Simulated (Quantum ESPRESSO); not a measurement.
CeH2 under changes of volume

One of the cells (14.556 Å³/atom); the others are scaled copies at fixed shape and fractional positions:

```xyz
3
Lattice="0.0000 2.7950 2.7950 2.7950 0.0000 2.7950 2.7950 2.7950 0.0000" Properties=species:S:1:pos:R:3 pbc="T T T"
Ce    0.0000    0.0000    0.0000
H     4.1925    4.1925    4.1925
H     1.3975    1.3975    1.3975
```

| Item | Value |
| --- | --- |
| Program | Quantum ESPRESSO 7.5 |
| Functional | PBE |
| Potentials or basis | SSSP 1.3 efficiency PBE |
| Cutoff | 816 eV |
| Density cutoff | 6531 eV |
| k mesh | 8 × 8 × 8 |
| Occupations | fermi-dirac, width 0.05 eV |
| Spin | collinear spin, ferromagnetic start |
| Starting moments | [1.0, 0.0, 0.0] μB |

```tsv
volume (Å³/atom)	energy over the lowest point (meV/atom)	pressure (GPa)	moment (μB per cell)
13.683	0.00	-0.1	0.84
13.974	1.79	-1.3	0.88
14.265	5.63	-2.4	0.93
14.556	?	?	?
14.848	18.38	-4.2	1.03
15.139	26.96	-5.0	1.07
15.430	36.85	-5.7	1.11
```

What does the run at 14.556 Å³/atom give?

Energy over the lowest point 11.23 meV/atom; pressure -3.3 GPa; moment 0.98 μB per cell.

Worked out: A Birch-Murnaghan fit of order 3 (a polynomial in V^(-2/3)) to the other rows has its minimum at 13.59 Å³/atom, just outside them, with B0 = V·E''(V) = 59 GPa and B' = 4.1. It gives 11.19 meV/atom at 14.556 Å³/atom, against the run's 11.23, and -dE/dV = -3.5 GPa, against -3.3. A straight line through the other rows of the moment, of slope 0.158 μB per Å³/atom, gives 0.98 μB, against the run's 0.98.

Energies are extrapolated to zero smearing.

Caveats: the magnetic or orbital state may not be the lowest; without U or exact exchange the f levels are misplaced, which can close gaps and shift moments and volumes.

Cost: 7 timed runs behind this (PBE single point; inputs of 3 atoms) needed 1.9 to 2.3 min of wall time each (median 2.1 min), on one thread of Arm Neoverse V1. Launch command: `OMP_NUM_THREADS=1 pw.x -in pw.in > pw.out`. The hosts were shared with other jobs.
